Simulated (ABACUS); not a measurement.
# CaF2 (Fluorite) (Fm-3m) in ABACUS: equation of state

How stiff is CaF2 (Fluorite) in PBE, and what volume does it want? The cell is scaled to several volumes.

Everything below comes from runs of ABACUS 3.10.1. Logs are shortened: lines on timing, memory, paths and dates and some standing lists are left out, and cuts for length are marked.

### 1 Starting point

It takes space group Fm-3m (No. 225, cubic). The conventional cell has a = 5.462 Å, b = 5.462 Å, c = 5.462 Å, α = 90.00°, β = 90.00°, γ = 90.00°. Around Ca (site symmetry m-3m) lie 8 F at 2.37 Å. F (site symmetry -43m) is surrounded by 4 Ca at 2.37 Å.

### 2 Equation of state, PBE, 12.76 Å³/atom (volume scaled by 0.94)

INPUT

```
INPUT_PARAMETERS
suffix              CaF2
calculation         scf
basis_type          pw
pseudo_dir          ./
symmetry            1
dft_functional      pbe
ecutwfc             84
pseudo_rcut         10
nspin               1
nbands              16
ks_solver           dav
smearing_method     fd
smearing_sigma      0.00367493
scf_thr             1e-08
scf_nmax            100
mixing_type         broyden
mixing_beta         0.7
cal_force           1
cal_stress          1
kpar                4
```

STRU

```
ATOMIC_SPECIES
Ca 40.0780 Ca.upf
F 18.9984 F.upf

LATTICE_CONSTANT
1.8897261246

LATTICE_VECTORS
0.0000000000 2.6752496629 2.6752496629
2.6752496629 0.0000000000 2.6752496629
2.6752496629 2.6752496629 0.0000000000

ATOMIC_POSITIONS
Direct

Ca
0.0
1
0.0000000000 0.0000000000 0.0000000000 1 1 1

F
0.0
2
0.7500000000 0.7500000000 0.7500000000 1 1 1
0.2500000000 0.2500000000 0.2500000000 1 1 1
```

KPT

```
K_POINTS
0
Gamma
8 8 8 0 0 0
```

Potentials or basis: PseudoDojo NC SR 0.4.1 PBE standard, plane waves.

Run with:

```sh
> OMP_NUM_THREADS=1 mpirun -np 4 abacus > log
```

running log:

```text
ABACUS v3.10.1

               Atomic-orbital Based Ab-initio Computation at UStc

 ------------------------------------------------------------------------------------

 READING GENERAL INFORMATION
                           global_out_dir = OUT.CaF2/
                           global_in_card = INPUT
                               pseudo_dir = ./
                              orbital_dir =
                                    DSIZE = 4
                                    GSIZE = 1

 READING UNITCELL INFORMATION
                                    ntype = 2
                  lattice constant (Bohr) = 1.88973
              lattice constant (Angstrom) = 1

 READING ATOM TYPE 1
                               atom label = Ca
                      L=0, number of zeta = 1
                      L=1, number of zeta = 1
                      L=2, number of zeta = 1
             number of atom for this type = 1

 READING ATOM TYPE 2
                               atom label = F
                      L=0, number of zeta = 1
                      L=1, number of zeta = 1
                      L=2, number of zeta = 1
             number of atom for this type = 2

                        TOTAL ATOM NUMBER = 3
DIRECT COORDINATES
    atom                   x                   y                   z     mag                  vx                  vy                  vz
taud_Ca1            0.0000000000        0.0000000000        0.0000000000  0.0000        0.0000000000        0.0000000000        0.0000000000
taud_F1            0.7500000000        0.7500000000        0.7500000000  0.0000        0.0000000000        0.0000000000        0.0000000000
taud_F2            0.2500000000        0.2500000000        0.2500000000  0.0000        0.0000000000        0.0000000000        0.0000000000

                          Volume (Bohr^3) = 258.416
                             Volume (A^3) = 38.2933

 Lattice vectors: (Cartesian coordinate: in unit of a_0)
                   +0            +2.67525            +2.67525
             +2.67525                  +0            +2.67525
             +2.67525            +2.67525                  +0
 Reciprocal vectors: (Cartesian coordinate: in unit of 2 pi/a_0)
            -0.186898           +0.186898           +0.186898
            +0.186898           -0.186898           +0.186898
            +0.186898           +0.186898           -0.186898
 The esolver type has been set to : ksdft_pw

                PAO radial cut off (Bohr) = 10

 Read in pseudopotential file is Ca.upf
                     pseudopotential type = NC
          exchange-correlation functional = PBE
                 nonlocal core correction = 1
                        valence electrons = 10
                                     lmax = 2
                           number of zeta = 3
                     number of projectors = 6
                           L of projector = 0
[... 5 lines left out ...]
                PAO radial cut off (Bohr) = 10

 Read in pseudopotential file is F.upf
[... 168 lines left out ...]
 projector 1 L=0
 projector 2 L=0
 projector 3 L=1
 projector 4 L=1
 projector 5 L=2
      TOTAL NUMBER OF NONLOCAL PROJECTORS = 44

 Init Non-Local PseudoPotential table :
 Init Non-Local-Pseudopotential done.

                                     npwx = 3383

 Make real space PAO into reciprocal space.
       max mesh points in Pseudopotential = 1001
     dq(describe PAO in reciprocal space) = 0.01
                                    max q = 1104

 number of pseudo atomic orbitals for Ca is 3
WARNING: norm of atomic wavefunction # 3 of atomic type Ca is 0.998766, renormalized

 number of pseudo atomic orbitals for F is 2

 -------------------------------------------
 SELF-CONSISTENT
 -------------------------------------------
                                 init_chg = atomic

 PW ALGORITHM --------------- ION=   1  ELEC=   1--------------------------------

 Density error is 0.323240135357
                          Error Threshold = 0.01
----------------------------------------------------------
     Energy           Rydberg                 eV
----------------------------------------------------------
 E_KohnSham     -176.4386947715      -2400.5715965745
 E_Harris       -171.9600223193      -2339.6361317497
 E_Fermi        0.4570991354         6.2191527919
----------------------------------------------------------
[... 75 lines left out ...]
 Density error is 3.55449501917e-09
                          Error Threshold = 5.11364153935e-11
----------------------------------------------------------
     Energy           Rydberg                 eV
----------------------------------------------------------
 E_KohnSham     -176.5656967113      -2402.2995466142
 E_KS(sigma->0) -176.5656967113      -2402.2995466142
 E_Harris       -176.5656911480      -2402.2994709204
 E_band         -12.3909741335       -168.5878519860
 E_one_elec     -60.4546704179       -822.5279883955
 E_Hartree      43.5933435236        593.1178667921
 E_xc           -37.1505929801       -505.4597486084
 E_Ewald        -122.5537768369      -1667.4296764024
 E_entropy(-TS) 0.0000000000         0.0000000000
 E_descf        0.0000000000         0.0000000000
 E_exx          0.0000000000         0.0000000000
 E_Fermi        0.7266773492         9.8869525562
----------------------------------------------------------

 charge density convergence is achieved
 final etot is -2402.2995466 eV
 EFERMI = 9.8869525562 eV

 STATE ENERGY(eV) AND OCCUPATIONS    NSPIN == 1
 1/8 kpoint (Cartesian) = 0.0000 0.0000 0.0000 (3383 pws)
       1       -31.7189     0.00390625
       2       -15.9838     0.00390625
       3       -15.1160     0.00390625
       4       -12.6482     0.00390625
       5       -12.6482     0.00390625
       6       -12.6482     0.00390625
[... 8 lines left out ...]
      15        13.4477    4.60595e-34
      16        15.7449    5.12910e-54
[... 76 lines left out ...]
       3       -15.1702      0.0234375
       4       -12.6682      0.0234375
       5       -12.6682      0.0234375
       6       -12.5296      0.0234375
[... 8 lines left out ...]
      15        13.5774    2.06461e-34
      16        15.5394    1.87705e-51

[... levels at 2 further k points ...]

------------------------------------------------------------------------------------------
 TOTAL-FORCE (eV/Angstrom)
------------------------------------------------------------------------------------------
                       Ca1         0.0000000000         0.0000000000         0.0000000000
                        F1         0.0000000000         0.0000000000         0.0000000000
                        F2         0.0000000000         0.0000000000         0.0000000000
------------------------------------------------------------------------------------------

----------------------------------------------------------------
 TOTAL-STRESS (KBAR)
----------------------------------------------------------------
        79.8062124779         0.0000000000         0.0000000000
         0.0000000000        79.8062124779        -0.0000000000
         0.0000000000        -0.0000000000        79.8062124779
----------------------------------------------------------------
 TOTAL-PRESSURE: 79.806212 KBAR

 --------------------------------------------
 !FINAL_ETOT_IS -2402.2995466141633187 eV
 --------------------------------------------
```

stdout:

```text
ABACUS v3.10.1

               Atomic-orbital Based Ab-initio Computation at UStc

%%%%%%%%%%%%%%%%%%%%%%%%%%%%%%%%%%%%%%%%%%%%%%%%%%%%%%%%%%%%%%%%%%%%%%%%%%%%%%%%%%%%%%%%%%%%%%%%%%%%%%%%%
 Warning: the number of valence electrons in pseudopotential > 2 for Ca: [Ar] 4s2
[... 34 lines left out ...]
 TOTAL-STRESS (KBAR)
----------------------------------------------------------------
        79.8062124779         0.0000000000         0.0000000000
         0.0000000000        79.8062124779        -0.0000000000
         0.0000000000        -0.0000000000        79.8062124779
----------------------------------------------------------------
 TOTAL-PRESSURE: 79.806212 KBAR
```

It took 13 s on 4 MPI ranks of AMD EPYC 7R43 (Zen 3), shared host; peak memory 0.36 GiB.

Results:

```yaml
Free_energy: -2402.2995 eV
Pressure: 8.0 GPa
Band_gap_on_the_k_mesh: 7.71 eV, indirect (least direct gap 7.98 eV)
```

### 3 Equation of state, PBE, 13.04 Å³/atom (volume scaled by 0.96)

INPUT is that of step 2.

STRU, as its differences from that of step 2:

```diff
@@ -8,5 +8,5 @@
 LATTICE_VECTORS
-0.0000000000 2.6752496629 2.6752496629
-2.6752496629 0.0000000000 2.6752496629
-2.6752496629 2.6752496629 0.0000000000
+0.0000000000 2.6940900700 2.6940900700
+2.6940900700 0.0000000000 2.6940900700
+2.6940900700 2.6940900700 0.0000000000
```

KPT is that of step 2.

Potentials or basis: PseudoDojo NC SR 0.4.1 PBE standard, plane waves.

Run with:

```sh
> OMP_NUM_THREADS=1 mpirun -np 4 abacus > log
```

Wall time 13 s (4 MPI ranks of AMD EPYC 7R43 (Zen 3), shared host); peak memory 0.32 GiB.

The run converged. Its results:

```
Free energy            : -2402.3344 eV
Pressure               : 5.7 GPa
Band gap on the k mesh : 7.58 eV, indirect (least direct gap 7.84 eV)
```

[end of part 1 of 2]
